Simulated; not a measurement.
# Cs6Gd5YCd6Te18: the cost of one run

All numbers below are computed with an electronic-structure code (DFT PBE, scalar-relativistic, plane waves, PAW).

3 further runs of the same task are left out: 2 that didn't finish, 1 set aside as unsound or not needed. Runs told in other sessions of the task aren't counted.

## Step 1: The system as given

The cell holds 36 atoms (Cd6Cs6Gd5Te18Y): a = 11.068 Å, b = 11.068 Å, c = 11.954 Å, α = 90.00°, β = 90.00°, γ = 103.24°.

The coordinates of this cell stand in the input of its own run.

The host was relaxed before at PBE: a = 4.588 Å, b = 17.354 Å, c = 11.966 Å, α = 90.00°, β = 90.00°, γ = 90.00° (conventional cell), 39.695 Å³/atom.

Earlier runs gave the end members, each relaxed in this structure and run in this supercell:

```
all sites taken by  free energy (eV)  volume (Å³/atom)  gap on the mesh (eV)
                Gd       -265224.149            39.695                  0.72
                 Y       -232322.528            39.103                  1.57
```

## Step 2: 5 Gd, 1 Y, cell and atoms relaxed

input.yaml reads:

```yaml
crystal:
  lattice:
    - [-6.872031469, -8.6762848859, 0.0]
    - [-6.872031469, 8.6762848859, 0.0]
    - [0.0, 0.0, -11.9538118584]
  atoms:
    - { symbol: Cs, position: [0.2502328815, 0.7484528552, 0.2519323546] }
    - { symbol: Cs, position: [0.9172756547, 0.4146027827, 0.2488307212] }
    - { symbol: Cs, position: [0.5808383535, 0.0831113223, 0.2499503372] }
    - { symbol: Cs, position: [0.7487612136, 0.251950511, 0.7486139655] }
    - { symbol: Cs, position: [0.4173070856, 0.9175705526, 0.7521325665] }
    - { symbol: Cs, position: [0.0814870697, 0.5822302833, 0.747370984] }
    - { symbol: Gd, position: [-0.0013871109, 0.0028858309, 0.997788365], spin: 7.0 }
    - { symbol: Gd, position: [0.6645806979, 0.6672243141, 0.9977196993], spin: 7.0 }
    - { symbol: "Y", position: [0.3292867755, 0.3332613462, 1.0009689069] }
    - { symbol: Gd, position: [0.0012440201, 0.0013295309, 0.4997967296], spin: 7.0 }
    - { symbol: Gd, position: [0.6670062892, 0.6688698228, 0.5025457729], spin: 7.0 }
    - { symbol: Gd, position: [0.3323761239, 0.3325764128, 0.4993618672], spin: 7.0 }
    - { symbol: Cd, position: [0.5372425301, 0.4647160104, 0.2518432919] }
    - { symbol: Cd, position: [0.2028041017, 0.1325802558, 0.2459045397] }
    - { symbol: Cd, position: [0.8700837241, 0.7982121707, 0.2513025295] }
    - { symbol: Cd, position: [0.465237502, 0.535721273, 0.7494609583] }
    - { symbol: Cd, position: [0.1304759071, 0.2022685589, 0.751518471] }
    - { symbol: Cd, position: [0.7952152717, 0.8690724086, 0.749522916] }
    - { symbol: Te, position: [0.6203465254, 0.3803598028, 0.0476982557] }
    - { symbol: Te, position: [0.2874649116, 0.0450610604, 0.0487104824] }
    - { symbol: Te, position: [0.9540818113, 0.712925251, 0.0492653384] }
    - { symbol: Te, position: [0.3804468308, 0.6222778064, 0.5528482582] }
    - { symbol: Te, position: [0.049513569, 0.2876045333, 0.5488540449] }
    - { symbol: Te, position: [0.7120728061, 0.9528170402, 0.5481280178] }
    - { symbol: Te, position: [0.3797855382, 0.6169184855, 0.9508362131] }
    - { symbol: Te, position: [0.0475719829, 0.2882595731, 0.950976607] }
    - { symbol: Te, position: [0.7129833446, 0.9488692026, 0.9550110912] }
    - { symbol: Te, position: [0.6176187866, 0.3797399666, 0.4502015769] }
    - { symbol: Te, position: [0.2884808807, 0.045495841, 0.455034197] }
    - { symbol: Te, position: [0.9564418404, 0.7144318606, 0.4493298449] }
    - { symbol: Te, position: [0.9389954806, 0.0661461115, 0.2496186019] }
    - { symbol: Te, position: [0.6038178768, 0.7338008381, 0.2505261397] }
    - { symbol: Te, position: [0.2680867075, 0.4008142664, 0.2501965844] }
    - { symbol: Te, position: [0.0660055291, 0.9375924724, 0.751525025] }
    - { symbol: Te, position: [0.7344132014, 0.6034594154, 0.7521247775] }
    - { symbol: Te, position: [0.3959889104, 0.265641131, 0.7519932285] }
basis:
  ecutwfc: 420
kpoints:
  mp_grid: { grid: [2, 2, 2] }
hamiltonian:
  xc: pbe
scf:
  occupations: { method: gaussian, width: 0.02 }
  lower_state_search: "off"
output:
  forces: true
  stress: true
  eigenvalues: true
  populations: true
magnetization:
  spin_polarized: true
relax:
  adjacent_minimum: "off"
  f_tol: 0.03
  max_steps: 45
  cell: { stress_tol: 0.2 }
```

Command:

```console
dft run input.yaml --threads 8 --pin off --max-ram 14336MiB --backend cpu --events-out ev --progress --plain --runs-dir out
```

**Question.** How long does this run take on 8 threads of Arm Neoverse V2, shared host, and how much memory does it need?

About 14 min, with a peak of 11 GiB.
